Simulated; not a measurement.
**NbN: stiffness from a series of strains**

```yaml
crystal:
  lattice:
    - [2.96700, 0.00000, 0.00000]
    - [-1.48350, 2.56950, 0.00000]
    - [0.00000, 0.00000, 5.53800]
  atoms:
    - { symbol: Nb, position: [0.33333, 0.66667, 0.25000] }
    - { symbol: Nb, position: [0.66667, 0.33333, 0.75000] }
    - { symbol: N, position: [0.00000, 0.00000, 0.00000] }
    - { symbol: N, position: [0.00000, 0.00000, 0.50000] }
```

Atom numbers follow the list: Nb1, Nb2, N3, N4.

The geometry is COD entry 1539168, unchecked; take it as a test cell.

The calculation used DFT, PBEsol, all-electron LAPW, scalar-relativistic.

Settings: a Γ-centred 14×14×7 k mesh, Fermi–Dirac smearing of 0.05 eV, basis error target 0.5 meV/atom, no spin polarisation.

The strain is applied along the Cartesian axes of the cell as listed (the other components stay zero). Fractional coordinates are held (clamped ions).

σ is the change of stress from the unstrained cell, whose pressure is -3.73 GPa (positive in compression); in σ tension is positive, so slopes are stress–strain coefficients at that pressure. In a metal the k mesh adds noise.

Only quantities that a quadratic follows smoothly over the whole series are listed; rougher ones are left out.

```
εxx = εyy  σzz (GPa)  σxx (GPa)
  -0.0300     -11.78     -28.19
  -0.0200      -7.41     -17.89
  -0.0100      -3.50      -8.52
   0.0000       0.00       0.00
   0.0100       3.13       7.71
   0.0300       8.46      20.94
```

(1) Fit the series and read off the stiffness at zero strain.

(2) One run, at εxx = εyy = 0.0200, is withheld. Predict its row.

Answers

(1) Least-squares fits y = p0 + p1 x + p2 x² to the rows give σzz (GPa): p1 = 336, p2 = -1800; σxx (GPa): p1 = 818, p2 = -4000. So C13 + C23 = 336 GPa and C11 + C12 = 818 GPa, for these axes.

(2) The fits give 6.00, 14.75; the run gave 5.93, 14.68.

Cost: 7 timed runs behind this (inputs of 4 atoms) needed 35 to 90 s of wall time each (median 87 s), on one thread of AMD EPYC 9R45 (Zen 5) or Arm Neoverse V1. Launch command: `dft run input.yaml --threads 1 --pin off --max-ram 6144MiB --backend cpu --events-out ev --progress --plain --runs-dir out`. The hosts were shared with other jobs. The program was a development build.
